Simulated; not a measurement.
## ZnS with Na replacing Zn: a ladder of calculations

Cell of run 1: a supercell of ZnS (space group P6_3mc) built from a structure deposited in the COD, with all atoms left at the host's positions.

Space group P31m (No. 157); a = 6.6211, c = 12.5200 Å, γ = 120.00°.

| site | Wyckoff | site symmetry | x | y | z |
| --- | --- | --- | --- | --- | --- |
| Na | 1a | 3.m | 0.0000 | 0.0000 | 0.0000 |
| Zn2 | 2b | 3.. | 0.3333 | 0.6667 | 0.0000 |
| Zn4 | 1a | 3.m | 0.0000 | 0.0000 | 0.5000 |
| Zn5 | 2b | 3.. | 0.3333 | 0.6667 | 0.5000 |
| Zn7 | 3c | ..m | 0.3333 | 0.3333 | 0.2500 |
| Zn10 | 3c | ..m | 0.3333 | 0.0000 | 0.7500 |
| S13 | 1a | 3.m | 0.0000 | 0.0000 | 0.1875 |
| S14 | 2b | 3.. | 0.3333 | 0.6667 | 0.1875 |
| S16 | 1a | 3.m | 0.0000 | 0.0000 | 0.6875 |
| S17 | 2b | 3.. | 0.3333 | 0.6667 | 0.6875 |
| S19 | 3c | ..m | 0.3333 | 0.3333 | 0.4375 |
| S22 | 3c | ..m | 0.3333 | 0.0000 | 0.9375 |

One atom of each set is listed.

Relaxed positions (PBE, cell held):

Na (0.0000, 0.0000, 0.0009)
Zn2 (0.3333, 0.6667, 0.9961)
Zn4 (0.0000, 0.0000, 0.5014)
Zn5 (0.3333, 0.6667, 0.5004)
Zn7 (0.3351, 0.3351, 0.2512)
Zn10 (0.3383, 0.0000, 0.7509)
S13 (0.0000, 0.0000, 0.2049)
S14 (0.3333, 0.6667, 0.1870)
S16 (0.0000, 0.0000, 0.6881)
S17 (0.3333, 0.6667, 0.6838)
S19 (0.3351, 0.3351, 0.4393)
S22 (0.3600, 0.0000, 0.9320)

All runs are DFT with the program (plane waves and PAW, scalar-relativistic unless spin–orbit coupling is named, Γ-centred meshes, Fermi–Dirac smearing where given) in this cell, at cell charge -1.

Run 1: PBE, atoms at the host's positions; 420 eV, 3×3×2 k-points, smearing 0.01 eV.
Run 2: PBE, atoms relaxed; 420 eV, 3×3×2 k-points, smearing 0.01 eV.
Run 3: r2SCAN, at the relaxed atoms; 500 eV, 3×3×2 k-points, smearing 0.01 eV.

```
run   Na V_zz (η)  Zn2 V_zz (η)  Zn10 V_zz (η)
  1   0.20 (0.00)   1.90 (0.00)   -1.55 (0.11)
  2  0.093 (0.00)   3.61 (0.00)   -2.71 (0.14)
  3             ?             ?              ?
```

V_zz in 10²¹ V/m²; 3 of the 12 sets of like atoms are followed.

Task: Estimate the row of run 3.

Result: Na: 0.097 (0.00); Zn2: 3.63 (0.00); Zn10: -2.78 (0.14). It lies nearest to run 2, from whose tensors on these sites it differs by 0.07 at most (largest principal value of the difference, on Zn10). Taken one at a time, the positions of the atoms (as given or relaxed) move the tensors on these sites by up to 1.71 (largest principal value of the change, on Zn2), the functional (r2SCAN with its higher cutoff) by 0.07 (Zn10). On Zn10 V_xx and V_yy change places between runs (or their axes turn by over 50°), so η hides a larger change.

The defect repeats with the cell of 24 atoms, so it feels its images: sites between two images don't show the values beside a lone defect, and zeros or small values of η there can come from the images' arrangement. Zn carries a gradient in the pure host already, so the values there aren't the defect's effect alone. A uniform background compensates the cell's charge. The relaxation keeps the site symmetry 3m of the start, so the impurity can move only along its axis; a start off the site could end lower. With these PAW files V_zz is typically within 2 to 3 % of all-electron values, but misses above 10 % occur on Zn. In run 1 the atoms aren't at the calculated equilibrium (largest force 1.9 eV/Å).

Timing: 3 timed runs behind this (inputs of 24 atoms) needed 54 s to 1.7 min of wall time each, on one thread of Intel Xeon Platinum 8259CL (Skylake/Cascade Lake). Launch command: `dft run input.yaml --threads 1 --pin off --max-ram 3072MiB --backend cpu --events-out ev --progress --plain --runs-dir out`. The machines were shared, so the times are rough. The program was a development build.
